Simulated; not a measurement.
# YSb (Fm-3m): further runs

One crystal, YSb, is run at these levels: PBE, LDA, PBEsol; tasks: band structure, elastic constants.

Program: an electronic-structure code. These are calculated values, not measurements. Logs are shortened: lines on timing, memory, paths and dates and some standing lists are left out, and cuts for length are marked.

## Step 1: Starting point

Symmetry: Fm-3m, No. 225, cubic system. Conventional cell: a = 6.190 Å, b = 6.190 Å, c = 6.190 Å, α = 90.00°, β = 90.00°, γ = 90.00°. Sb (site symmetry m-3m) has 6 Y at 3.10 Å as nearest neighbours. Y (site symmetry m-3m) is surrounded by 6 Sb at 3.10 Å.

## Step 2: Band structure, PBE, spin-orbit coupling, no magnetisation

input.yaml reads:

```yaml
crystal:
  lattice:
    - [0.0, 3.095, 3.095]
    - [3.095, 0.0, 3.095]
    - [3.095, 3.095, 0.0]
  atoms:
    - { symbol: Sb, position: [0.0, 0.0, 0.0] }
    - { symbol: "Y", position: [0.5, 0.5, 0.5] }
kpoints:
  mp_grid: { grid: [6, 6, 6] }
  band_path:
    path:
      - [0.0, 0.0, 0.0]
      - [0.5, 0.0, 0.5]
      - [0.5, 0.25, 0.75]
      - [0.375, 0.375, 0.75]
      - [0.0, 0.0, 0.0]
      - [0.5, 0.5, 0.5]
      - [0.625, 0.25, 0.625]
      - [0.5, 0.25, 0.75]
    npoints: 8
scf:
  occupations: { method: fermi_dirac, width: 0.05 }
hamiltonian:
  xc: pbe
  pseudopotentials: { kind: all_electron, lapw: { basis_error: 0.001 } }
magnetization:
  noncollinear: true
  spin_orbit: true
output:
  forces: true
  stress: true
  eigenvalues: true
```

Potentials or basis: all-electron LAPW, relativistic spinors.

Command:

```sh
$ dft run input.yaml --threads 1 --pin off --max-ram 3072MiB --backend cpu --events-out ev --progress --plain --runs-dir out
```

What it wrote:

```text
Warning: RAYON_NUM_THREADS=1 ignored (pool sized by the plan → 1); use --threads N
LAPW: plane waves up to 6.947 Å⁻¹, error target 1.0e-3 eV per atom; Dirac's equation on spinors; Y in spheres of 1.514 Å, 27 of its electrons in bands; Sb in spheres of 1.581 Å, 23 of its electrons in bands (how accurate: hamiltonian.pseudopotentials.lapw.basis_error, Limitations)
Engine: dft, aarch64-unknown-linux-gnu
Pseudopotentials: kind: all_electron
Pseudopotential: Sb, LAPW, valence charge 23, lapw/all_electron/dirac/gaussian/Sb, Dirac's equation, gaussian nucleus
Pseudopotential: Y, LAPW, valence charge 27, lapw/all_electron/dirac/gaussian/Y, Dirac's equation, gaussian nucleus
Functional definition: PBE
  parameter kappa = 0.804
  parameter beta = 0.06672455060314922
  exchange = pbe_x(kappa = kappa, mu = beta*pi^2/3)
  correlation = pbe_c(beta = beta)
non-collinear run that drives no moment, with spin-orbit: no starting moment large enough to seed its density (crystal.atoms[].spin), no starting occupations that ask for one, no magnetisation constraint and no magnetic field, so the semilocal B_xc is pinned to zero
Crystal: 2 atoms, lattice volume = 59.294 Å³
Basis set: ecut = 183.86509557367617 eV, 331 PW (Γ), exchange–correlation at level 2
Bands: 60, of which v1, the nominal top of the filled ones, is band 50 counted from 1 (49 counted from 0)
Symmetry: 48 space group operations + 48 with time reversal
Magnetic group: BNS 225.117 (UNI 1619), of the structure as read, at distance tolerance 3.9e-5 Å
k-points: 16 of 216
Non-local potential: Sb, projectors of the file, none
Non-local potential: Y, projectors of the file, none
Initial density: superposition of atomic densities (chi_scale 0.1, normalization cell, long waves kept (reshape's long-wave potential 0.00 eV rms))
Initial wavefunctions: plane waves of lowest kinetic energy (no species holds an atomic orbital)
Functional: x = pbe(κ = 0.804, μ = 0.2195149727645171), c = pbe(β = 0.06672455060314922)
iter 1 solved again at ethr=1.11e-3 eV; its pass at ethr=1.00e-1 eV (dr2=5.54e-1 eV) is discarded
SCF iter   1: F=—  HF=-268555.747164 eV  |F-HF|=—  |Δ(HF+E_count)|=         —  Δρ=2.06e-2  dr2=5.54e-1  dr2_m=0.00e0 (ungated)  ethr=1.11e-3  |M|=0.00e0 ∫|m|=0.00e0 μB  β_m=0.30  ⟨swp⟩=2.2  Hψ=5722  notcnv=0
[... 12 lines left out ...]
NSCF: frozen V_eff on 57 k-points
SCF converged after 7 iterations
Magnetization: |M| = 0.0000 μB,  M = (+0.0000, +0.0000, +0.0000) μB
Absolute magnetization: 0.0000 μB (∫|m|)
  site 0: m = (+0.0000, +0.0000, +0.0000) μB, |m| = 0.0000 μB  (R = 1.58 Å)
  site 1: m = (+0.0000, +0.0000, +0.0000) μB, |m| = 0.0000 μB  (R = 1.51 Å)
Free energy (F): -268555.629300 eV
Harris-Foulkes:  -268555.629300 eV  (|F-HF|=8.93e-8)
Internal energy: -268555.625449 eV  (E = F + TS)
E sigma→0 (E₀):  -268555.627375 eV
Entropy (-TS):   -0.003851 eV (-1.925 meV/atom)
Fermi energy:    12.076553 eV
--- Per-component energies (eV) ---
  E_band       = -3936.456385
  E_kinetic    = 281208.419793
  E_xc         = -7633.377022
  E_electrostatic = -542130.668220  (all electrons and nuclei)
  E_smearing   = -0.003851  (= −TS)
  E_closure    = 0.000000  (closes the sum)
  E_atoms      = -268544.519596  (free atoms, spherical and without spin; not in F)
  Σ components = -268555.629300   (vs F -268555.629300, Δ=0.00e0)
  Basis errors (estimates in eV, not in F): energy 3.0e-4 per atom: plane waves 2.6e-4 (1.4e-4 summed), levels above the bands 1.4e-37, relativity 7.1e-8, radial functions 3.7e-5, core shells 2.2e-7; eigenvalues (radial functions only) 1.4e-6; not estimated: angular momenta, meshes, grids; target (lapw.basis_error) 1.0e-3; muffin-tin radii Y 1.514 Å, Sb 1.581 Å
--- Forces (eV/Å), atoms counted from 1 ---
  atom   1  Sb    -0.00000000     0.00000000     0.00000000
  atom   2  Y      0.00000000     0.00000000    -0.00000000
  max |Σ_I F_I| component: 7.15e-29 eV/Å
--- Stress (GPa, compression-positive) ---
        0.363292      -0.000000       0.000000
       -0.000000       0.363292       0.000000
        0.000000       0.000000       0.363292
  P = ⅓ Tr σ = 0.3633 GPa (3.633 kbar)
--- Band table (eV; the first three rows and the last of 16) ---
  k-point 0: bands = ["-277.3727", "-277.3727", "-265.3763", "-265.3763", "-265.3763", "-265.3763", "-135.0676", "-135.0676", "-135.0676", "-135.0676", "-132.9270", "-132.9270", "-132.9204", "-132.9204", "-132.9204", "-132.9204", "-130.9260", "-130.9260", "-89.8907", "-89.8907", "-81.3065", "-81.3065", "-81.3065", "-81.3065", "-30.6944", "-30.6944", "-16.5033", "-16.5033", "-16.5033", "-16.5033", "-15.2719", "-15.2719", "-15.2719", "-15.2719", "-15.2521", "-15.2521", "-11.6511", "-11.6511", "-10.2059", "-10.2059", "-10.2059", "-10.2059", "2.3436", "2.3436", "12.3537", "12.3537", "13.1630", "13.1630", "13.1630", "13.1630", "13.2643", "13.2643", "13.2643", "13.2643", "13.3171", "13.3171", "13.8710", "13.8710", "13.8710", "13.8710"]
  k-point 1: bands = ["-277.3727", "-277.3727", "-265.3763", "-265.3763", "-265.3763", "-265.3763", "-135.0676", "-135.0676", "-135.0676", "-135.0676", "-132.9270", "-132.9270", "-132.9204", "-132.9204", "-132.9204", "-132.9204", "-130.9260", "-130.9260", "-89.8907", "-89.8907", "-81.3065", "-81.3065", "-81.3065", "-81.3065", "-30.6931", "-30.6931", "-16.5039", "-16.5039", "-16.5033", "-16.5033", "-15.2739", "-15.2739", "-15.2722", "-15.2722", "-15.2515", "-15.2515", "-11.6559", "-11.6559", "-10.2236", "-10.2236", "-10.2040", "-10.2040", "2.6252", "2.6252", "10.8770", "10.8770", "11.5965", "11.5965", "11.8430", "11.8430", "13.6578", "13.6578", "13.6672", "13.6672", "13.8466", "13.8466", "15.3377", "15.3377", "15.5367", "15.5367"]
  k-point 2: bands = ["-277.3727", "-277.3727", "-265.3763", "-265.3763", "-265.3763", "-265.3763", "-135.0676", "-135.0676", "-135.0676", "-135.0676", "-132.9270", "-132.9270", "-132.9204", "-132.9204", "-132.9204", "-132.9204", "-130.9260", "-130.9260", "-89.8907", "-89.8907", "-81.3065", "-81.3065", "-81.3065", "-81.3065", "-30.6907", "-30.6907", "-16.5050", "-16.5050", "-16.5032", "-16.5032", "-15.2780", "-15.2780", "-15.2727", "-15.2727", "-15.2504", "-15.2504", "-11.6659", "-11.6659", "-10.2576", "-10.2576", "-10.2003", "-10.2003", "3.3196", "3.3196", "8.8987", "8.8987", "10.5983", "10.5983", "10.8623", "10.8623", "14.2966", "14.2966", "14.4666", "14.4666", "14.4706", "14.4706", "17.2025", "17.2025", "17.4284", "17.4284"]
  k-point 15: bands = ["-277.3727", "-277.3727", "-265.3763", "-265.3763", "-265.3763", "-265.3763", "-135.0676", "-135.0676", "-135.0676", "-135.0676", "-132.9270", "-132.9270", "-132.9204", "-132.9204", "-132.9204", "-132.9204", "-130.9260", "-130.9260", "-89.8907", "-89.8907", "-81.3065", "-81.3065", "-81.3065", "-81.3065", "-30.6883", "-30.6883", "-16.5030", "-16.5030", "-16.5001", "-16.5001", "-15.2730", "-15.2730", "-15.2685", "-15.2685", "-15.2487", "-15.2487", "-11.6889", "-11.6889", "-10.2701", "-10.2701", "-10.2439", "-10.2439", "3.6505", "3.6505", "9.4484", "9.4484", "10.1025", "10.1025", "10.3580", "10.3580", "13.5393", "13.5393", "14.9201", "14.9201", "15.2536", "15.2536", "15.7344", "15.7344", "16.0871", "16.0871"]
```

bands.tsv:

```text
[... 71 lines left out ...]
```

It took 61 s on 1 thread of Arm Neoverse V2, shared host; peak memory 0.46 GiB.

What came out:

```
Free energy             : -268555.6293 eV
Pressure                : 0.4 GPa
Band gap along the path : none (metal or under the smearing width)
```

Levels at the corners of the path, in eV from the Fermi level:
```csv
point,band 48,band 49,band 50,band 51,band 52,band 53
Γ,1.09,1.09,1.09,1.19,1.19,1.19
X,-0.87,-0.43,-0.43,-0.33,-0.33,2.61
W,-2.23,-2.05,-2.05,2.38,2.38,2.49
K,-2.48,-1.22,-1.22,1.16,1.16,3.23
Γ,1.09,1.09,1.09,1.19,1.19,1.19
L,-1.81,-1.55,-1.55,2.98,2.98,3.00
U,-2.48,-1.22,-1.22,1.16,1.16,3.23
W,-2.23,-2.05,-2.05,2.38,2.38,2.49
```

Caveat: the k mesh is thin for a metal, which can move the energy by tens of meV per atom.

## Step 3: Elastic constants, LDA

input.yaml reads:

```yaml
crystal:
  lattice:
    - [0.0, 3.095, 3.095]
    - [3.095, 0.0, 3.095]
    - [3.095, 3.095, 0.0]
  atoms:
    - { symbol: Sb, position: [0.0, 0.0, 0.0] }
    - { symbol: "Y", position: [0.5, 0.5, 0.5] }
kpoints:
  mp_grid: { grid: [6, 6, 6] }
scf:
  occupations: { method: fermi_dirac, width: 0.05 }
hamiltonian:
  xc: lda
  pseudopotentials: { kind: all_electron, lapw: { basis_error: 0.001 } }
output:
  forces: true
  stress: true
elastic:
  mode: clamped_ion
  stencil: two_point
```

Potentials or basis: all-electron LAPW, scalar-relativistic.

Command:

```sh
$ dft run input.yaml --threads 1 --pin off --max-ram 3072MiB --backend cpu --events-out ev --progress --plain --runs-dir out
```

Run time: 44 s. Hardware: 1 thread of Arm Neoverse V2, shared host; peak memory 0.36 GiB.

It converged, with:

```yaml
Free_energy: -268238.4596 eV
Pressure: -3.8 GPa
Band_gap_on_the_k_mesh: none (metal or under the smearing width)
Clamped-ion_elastic_constants_C11_C12_C44: 127, 16, 22 GPa
Voigt_bulk_modulus: 53 GPa
```

Levels at points of the mesh, in eV from the Fermi level:
```csv
k point,band 23,band 24,band 25,band 26,band 27,band 28
"(0.00, 0.00, 0.00)",0.91,0.91,0.91,1.23,1.23,1.23
"(0.00, 0.00, -0.50)",-4.00,-1.60,-1.60,3.00,3.00,3.24
"(0.00, -0.50, -0.50)",-2.67,-0.54,-0.54,-0.27,2.68,2.99
```

Elastic tensor in Voigt notation (GPa, ions clamped, in the Cartesian axes of the cell as first typed):
```
127  16  16   0   0   0
 16 127  16   0   0   0
 16  16 127   0   0   0
  0   0   0  22   0   0
  0   0   0   0  22   0
  0   0   0   0   0  22
```

Caveat: the k mesh is thin for a metal, which can move the energy by tens of meV per atom; a metal's response needs a denser mesh; the cell is more than 3 GPa from zero pressure, which shifts response properties; elastic constants of metals need much finer meshes, so these are rough.

## Step 4: Band structure, PBEsol

input.yaml reads:

```yaml
crystal:
  lattice:
    - [0.0, 3.095, 3.095]
    - [3.095, 0.0, 3.095]
    - [3.095, 3.095, 0.0]
  atoms:
    - { symbol: Sb, position: [0.0, 0.0, 0.0] }
    - { symbol: "Y", position: [0.5, 0.5, 0.5] }
kpoints:
  mp_grid: { grid: [8, 8, 8] }
  band_path:
    path:
      - [0.0, 0.0, 0.0]
      - [0.5, 0.0, 0.5]
      - [0.5, 0.25, 0.75]
      - [0.375, 0.375, 0.75]
      - [0.0, 0.0, 0.0]
      - [0.5, 0.5, 0.5]
      - [0.625, 0.25, 0.625]
      - [0.5, 0.25, 0.75]
    npoints: 8
scf:
  occupations: { method: fermi_dirac, width: 0.05 }
hamiltonian:
  xc: pbesol
  pseudopotentials: { kind: all_electron, lapw: { basis_error: 0.001 } }
output:
  forces: true
  stress: true
  eigenvalues: true
```

Command:

```sh
$ dft run input.yaml --threads 1 --pin off --max-ram 3072MiB --backend cpu --events-out ev --progress --plain --runs-dir out
```

Wall time 19 s (1 thread of Arm Neoverse N1, shared host); peak memory 0.3 GiB.

It converged, with:

```yaml
Free_energy: -268359.9584 eV
Pressure: -2.1 GPa
Band_gap_along_the_path: none (metal or under the smearing width)
```

Levels at the corners of the path, in eV from the Fermi level:
```tsv
point	band 21	band 22	band 23	band 24	band 25	band 26	band 27	band 28	band 29	band 30
Γ	-22.75	-9.85	0.75	0.75	0.75	1.09	1.09	1.09	1.71	1.71
X	-22.78	-8.70	-2.88	-0.72	-0.72	-0.45	2.54	2.87	3.56	3.56
W	-22.77	-8.48	-2.40	-2.40	-2.22	2.33	2.33	2.76	3.56	4.00
K	-22.77	-8.52	-2.66	-2.66	-1.31	1.04	3.13	3.51	3.57	3.95
Γ	-22.75	-9.85	0.75	0.75	0.75	1.09	1.09	1.09	1.71	1.71
L	-22.74	-8.40	-4.19	-1.76	-1.76	2.90	2.90	3.14	3.33	6.08
U	-22.77	-8.52	-2.66	-2.66	-1.31	1.04	3.13	3.51	3.57	3.95
W	-22.77	-8.48	-2.40	-2.40	-2.22	2.33	2.33	2.76	3.56	4.00
```

Caveat: spin-orbit coupling is left out, which moves the levels of the heavy elements.

## Step 5: Band structure, PBE

input.yaml, as its differences from that of step 4:

```diff
@@ -20,3 +20,3 @@
       - [0.5, 0.25, 0.75]
-    npoints: 8
+    npoints: 6
 scf:
@@ -24,3 +24,3 @@
 hamiltonian:
-  xc: pbesol
+  xc: pbe
   pseudopotentials: { kind: all_electron, lapw: { basis_error: 0.001 } }
```

Potentials or basis: all-electron LAPW, scalar-relativistic.

Command:

```sh
$ dft run input.yaml --threads 1 --pin off --max-ram 3072MiB --backend cpu --events-out ev --progress --plain --runs-dir out
```

What it wrote:

```text
Warning: RAYON_NUM_THREADS=1 ignored (pool sized by the plan → 1); use --threads N
LAPW: plane waves up to 6.925 Å⁻¹, error target 1.0e-3 eV per atom; small_component_spin mean_spin; Y in spheres of 1.510 Å, 27 of its electrons in bands, Dirac shells []; Sb in spheres of 1.585 Å, 23 of its electrons in bands, Dirac shells [] (how accurate: hamiltonian.pseudopotentials.lapw.basis_error, Limitations)
[... 2 set-up lines as earlier in the session ...]
Pseudopotential: Sb, LAPW, valence charge 23, lapw/all_electron/scalar/gaussian/Sb, Koelling and Harmon's equation, gaussian nucleus
Pseudopotential: Y, LAPW, valence charge 27, lapw/all_electron/scalar/gaussian/Y, Koelling and Harmon's equation, gaussian nucleus
[... 53 lines left out ...]
       -0.000000       0.000000       0.454455
  P = ⅓ Tr σ = 0.4545 GPa (4.545 kbar)
--- Band table (eV; the first three rows and the last of 29) ---
  k-point 0: bands = ["-269.2073", "-269.2073", "-269.2073", "-133.8197", "-133.8197", "-133.8197", "-133.8087", "-133.8087", "-130.9886", "-83.9571", "-83.9571", "-83.9571", "-30.7060", "-15.8059", "-15.8059", "-15.7736", "-15.7736", "-15.7736", "-10.6691", "-10.6691", "-10.6691", "2.3373", "12.9083", "12.9083", "12.9083", "13.2818", "13.2818", "13.2818", "13.8675", "13.8675"]
  k-point 1: bands = ["-269.2073", "-269.2073", "-269.2073", "-133.8197", "-133.8197", "-133.8197", "-133.8087", "-133.8087", "-130.9886", "-83.9571", "-83.9571", "-83.9571", "-30.7053", "-15.8069", "-15.8069", "-15.7735", "-15.7732", "-15.7732", "-10.6838", "-10.6678", "-10.6678", "2.4983", "11.5371", "12.0286", "12.0286", "13.5322", "13.5322", "13.7544", "14.9219", "14.9219"]
  k-point 2: bands = ["-269.2073", "-269.2073", "-269.2073", "-133.8197", "-133.8197", "-133.8197", "-133.8087", "-133.8087", "-130.9886", "-83.9571", "-83.9571", "-83.9571", "-30.7035", "-15.8094", "-15.8094", "-15.7733", "-15.7722", "-15.7722", "-10.7189", "-10.6648", "-10.6648", "2.9375", "9.8672", "11.1445", "11.1445", "14.0124", "14.0230", "14.0230", "16.5038", "16.5038"]
  k-point 28: bands = ["-269.2073", "-269.2073", "-269.2073", "-133.8197", "-133.8197", "-133.8197", "-133.8087", "-133.8087", "-130.9886", "-83.9571", "-83.9571", "-83.9571", "-30.6999", "-15.8093", "-15.8036", "-15.7719", "-15.7719", "-15.7680", "-10.7253", "-10.7253", "-10.6938", "3.6982", "9.7756", "9.7756", "9.9512", "14.5153", "14.5153", "14.9447", "15.7381", "16.1503"]
```

bands.tsv:

```text
# k_distance	band_0	band_1	band_2	band_3	band_4	band_5	band_6	band_7	band_8	band_9	band_10	band_11	band_12	band_13	band_14	band_15	band_16	band_17	band_18	band_19	band_20	band_21	band_22	band_23	band_24	band_25	band_26	band_27	band_28	band_29
# fermi_ev = 12.167421
[... 53 lines left out ...]
4.757802	-281.374745	-281.374745	-281.374745	-145.987128	-145.987128	-145.987128	-145.976108	-145.976108	-143.156067	-96.124528	-96.124528	-96.124526	-42.867333	-27.976607	-27.971067	-27.939770	-27.938820	-27.935482	-22.895647	-22.890054	-22.860668	-8.471990	-2.472684	-2.408211	-2.096768	2.090750	2.561717	2.826316	3.571739	3.987357
4.817614	-281.374745	-281.374745	-281.374745	-145.987128	-145.987128	-145.987128	-145.976108	-145.976108	-143.156067	-96.124528	-96.124528	-96.124526	-42.867322	-27.976675	-27.970986	-27.939303	-27.939303	-27.935454	-22.892704	-22.892704	-22.861236	-8.469259	-2.391821	-2.391821	-2.216228	2.347898	2.347898	2.777260	3.570687	3.982894
```

It took 18 s on 1 thread of Arm Neoverse N1, shared host; peak memory 0.3 GiB.

What came out:

```
Free energy             : -268489.8714 eV
Pressure                : 0.5 GPa
Band gap along the path : none (metal or under the smearing width)
```

Levels at the corners of the path, in eV from the Fermi level:
```tsv
point	band 22	band 23	band 24	band 25	band 26	band 27	band 28	band 29
Γ	-9.83	0.74	0.74	0.74	1.11	1.11	1.11	1.70
X	-8.68	-2.88	-0.73	-0.73	-0.42	2.52	2.93	3.57
W	-8.47	-2.39	-2.39	-2.22	2.35	2.35	2.78	3.57
K	-8.50	-2.66	-2.64	-1.32	1.06	3.14	3.52	3.58
Γ	-9.83	0.74	0.74	0.74	1.11	1.11	1.11	1.70
L	-8.38	-4.17	-1.77	-1.77	2.91	2.91	3.16	3.38
U	-8.50	-2.66	-2.64	-1.32	1.06	3.14	3.52	3.58
W	-8.47	-2.39	-2.39	-2.22	2.35	2.35	2.78	3.57
```

Caveat: spin-orbit coupling is left out, which moves the levels of the heavy elements.

## Step 6: The runs side by side

```tsv
task	level	potentials or basis	spin	k mesh	cutoff (eV)	pressure (GPa)
band structure	PBE	all-electron LAPW, relativistic spinors	SOC, no magnetisation	6 × 6 × 6	184	0.4
elastic constants	LDA	all-electron LAPW, scalar-relativistic	off	6 × 6 × 6	195	-3.8
band structure	PBEsol	all-electron LAPW, scalar-relativistic	off	8 × 8 × 8	182	-2.1
band structure	PBE	all-electron LAPW, scalar-relativistic	off	8 × 8 × 8	183	0.5
```

Alike in all rows: cell as given; smearing fermi-dirac 0.05 eV; basis error allowed 0.001 eV/atom.

Caveats: the k mesh is thin for a metal, which can move the energy by tens of meV per atom (some runs); spin-orbit coupling is left out, which moves the levels of the heavy elements (some runs); a metal's response needs a denser mesh (some runs); the cell is more than 3 GPa from zero pressure, which shifts response properties (some runs); elastic constants of metals need much finer meshes, so these are rough (some runs).

Compare energies only between runs with the same functional and basis.
